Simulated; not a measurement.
Na$_{3}$PSe$_{4}$: ab initio molecular dynamics

Theory: DFT PBE, scalar-relativistic, plane waves, PAW. Settings: plane waves to 420 eV, k-mesh 2×2×2 (shifted by 0.5, 0.5, 0.5 steps), Fermi–Dirac smearing 0.22 eV. The mesh is coarse. No spin polarisation.

16 atoms, starting at 1.10 times the perfect crystal's volume (space group I-43m, the cell as given, not relaxed at this level); Nosé–Hoover thermostat at 2600 K, fixed cell; 34 steps of 1.5 fs. The run is short and not equilibrated.

First frame:

```
CELL_PARAMETERS angstrom
7.50881 0.00000 0.00000
0.00000 7.50881 0.00000
0.00000 0.00000 7.50881
ATOMIC_POSITIONS crystal
Na 0.50000 0.00000 0.00000
Na 0.00000 0.50000 0.50000
Na 0.00000 0.50000 0.00000
Na 0.50000 0.00000 0.50000
Na 0.00000 0.00000 0.50000
Na 0.50000 0.50000 0.00000
P 0.00000 0.00000 0.00000
P 0.50000 0.50000 0.50000
Se 0.82359 0.17641 0.17641
Se 0.32359 0.67641 0.67641
Se 0.17641 0.82359 0.17641
Se 0.67641 0.32359 0.67641
Se 0.17641 0.17641 0.82359
Se 0.67641 0.67641 0.32359
Se 0.32359 0.32359 0.32359
Se 0.82359 0.82359 0.82359
```

```yaml
Mean_temperature_over_the_second_half: 1377 K
Mean_pressure_over_the_second_half_kinetic_part_included: 2.3 GPa
Mean_potential_energy_above_the_perfect_crystal_as_given_at_volume_ratio_1;_besides_heat_the_difference_comes_from_the_volume_10_%_larger_and_the_crystal's_own_forces_of_up_to_0.24_eV/Å_and_pressure_of_1.6_GPa;_its_own_run_had_another_smearing_without_effect_beside_its_gap: 158 meV/atom
Drift_of_the_conserved_energy_over_the_run: 0.13 meV/atom
Mean-square_drift_of_Na_from_first_to_last_step_mean_shift_of_all_atoms_removed: 0.22 Å²
Mean-square_drift_of_P_from_first_to_last_step_mean_shift_of_all_atoms_removed: 0.10 Å²
Mean-square_drift_of_Se_from_first_to_last_step_mean_shift_of_all_atoms_removed: 0.11 Å²
```

Pair distribution functions g(r), second half of the run, up to half the cell's height:

```
r (Å) Na-Na Na-P  Na-Se P-Se
 1.95    0.0   0.0    0.0   0.0
 2.05    0.0   0.0    0.0   3.1
 2.15    0.0   0.0    0.0  13.2
 2.25    0.0   0.0    0.0   9.5
 2.35    0.0   0.0    0.8   4.5
 2.45    0.0   0.0    0.3   1.4
 2.55    0.0   0.0    1.0   2.0
 2.65    0.0   0.0    0.4   0.2
 2.75    0.0   1.4    0.6   0.0
 2.85    0.0   1.0    1.6   0.0
 2.95    0.0   0.5    1.4   0.0
 3.05    0.0   0.5    3.6   0.0
 3.15    0.0   0.0    3.4   0.0
 3.25    0.0   0.0    3.4   0.0
 3.35    0.1   0.0    2.1   0.0
 3.45    2.5   2.8    0.9   0.0
 3.55    3.3   3.7    2.5   0.4
 3.65    0.2   3.2    2.7   0.2
```

Along the run (potential energy from its first value; pressure with the kinetic part):

```csv
t (fs),T (K),ΔE_pot (meV/atom),P (GPa)
0.0,2600,0.0,-0.6
1.5,2597,0.4,-0.5
3.0,2574,3.1,-0.4
4.5,2532,8.3,-0.3
6.0,2470,15.8,-0.1
7.5,2390,25.5,0.1
9.0,2294,37.1,0.3
10.5,2186,50.4,0.5
12.0,2068,64.6,0.7
13.5,1948,79.4,1.0
15.0,1829,93.9,1.2
16.5,1717,107.6,1.4
18.0,1617,119.9,1.6
19.5,1533,130.3,1.7
21.0,1466,138.6,1.8
22.5,1416,144.8,1.9
24.0,1384,149.0,2.0
25.5,1365,151.6,2.1
27.0,1357,152.8,2.1
28.5,1357,153.1,2.1
30.0,1363,152.7,2.1
31.5,1372,152.0,2.1
33.0,1383,151.2,2.2
34.5,1394,150.4,2.2
36.0,1404,149.8,2.2
37.5,1411,149.4,2.2
39.0,1416,149.4,2.2
40.5,1418,150.0,2.3
42.0,1414,151.1,2.3
43.5,1406,152.8,2.4
45.0,1392,155.3,2.4
46.5,1373,158.4,2.4
48.0,1349,162.1,2.5
49.5,1321,166.4,2.5
51.0,1291,171.0,2.6
```

Wall times with 16 atoms in the input: PBE single point, 2.9 s; PBE dynamics run, 78 s. They ran on 4 threads (processor not recorded). Launch command: `dft run input.yaml --threads 4 --pin off --max-ram 5120MiB --backend cpu --events-out ev --progress --plain --runs-dir out`. This isn't a like-for-like benchmark. The program was a development build.
